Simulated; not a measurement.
## Stress against strain in WSe$_{2}$

```xyz
6
Lattice="3.2900 0.0000 0.0000 -1.6450 2.8492 0.0000 0.0000 0.0000 12.9700" Properties=species:S:1:pos:R:3 pbc="T T T"
W     0.0000    1.8995    3.2425
W     1.6450    0.9497    9.7275
Se    0.0000    1.8995    8.0544
Se    1.6450    0.9497    1.5694
Se    0.0000    1.8995   11.4006
Se    1.6450    0.9497    4.9156
```

Atom numbers follow the list: W1, W2, Se3, Se4, Se5, Se6.

The cell is COD entry 9009146, as deposited and not checked against the literature; nothing was relaxed.

No spin–orbit coupling, which matters for the heavy atoms here.

These are results of DFT, PBE, all-electron LAPW, scalar-relativistic, not measurements.

The runs use a Γ-centred 11×11×3 k mesh, Fermi–Dirac smearing of 0.08 eV, basis error target 0.5 meV/atom, no spin polarisation.

The strain is applied along the Cartesian axes of the cell as listed (γ is the engineering shear, twice εxy = εyz = εzx). Fractional coordinates are held (clamped ions).

σ is the change of stress from the unstrained cell, whose pressure is 3.75 GPa (positive in compression); in σ tension is positive, so slopes are stress–strain coefficients at that pressure.

Only quantities that a quadratic follows smoothly over the whole series are listed; rougher ones are left out.

```tsv
γ	σxy (GPa)	σyz (GPa)
-0.0300	-2.71	-4.16
-0.0100	-0.88	-1.36
0.0000	0.00	0.00
0.0100	0.86	1.34
0.0200	1.69	2.65
0.0300	2.50	3.93
```

Q: Fit the series and read off the stiffness at zero strain.

A: Least-squares fits y = p0 + p1 x + p2 x² to the rows give σxy (GPa): p1 = 86.8, p2 = -120; σyz (GPa): p1 = 135, p2 = -130.

Q: One run, at γ = -0.0200, is withheld. Predict its row.

A: The fits give -1.78, -2.75; the run gave -1.78, -2.75.

Timing: 7 timed runs behind this (inputs of 6 atoms) took 90 s to 8.2 min of wall time each (median 4.4 min), on 2 threads of Arm Neoverse V2 or Intel Xeon 6975P-C (Granite Rapids). Launch command: `dft run input.yaml --threads 2 --pin off --max-ram 6144MiB --backend cpu --events-out ev --progress --plain --runs-dir out`. The hosts were shared with other jobs. The program was a development build.
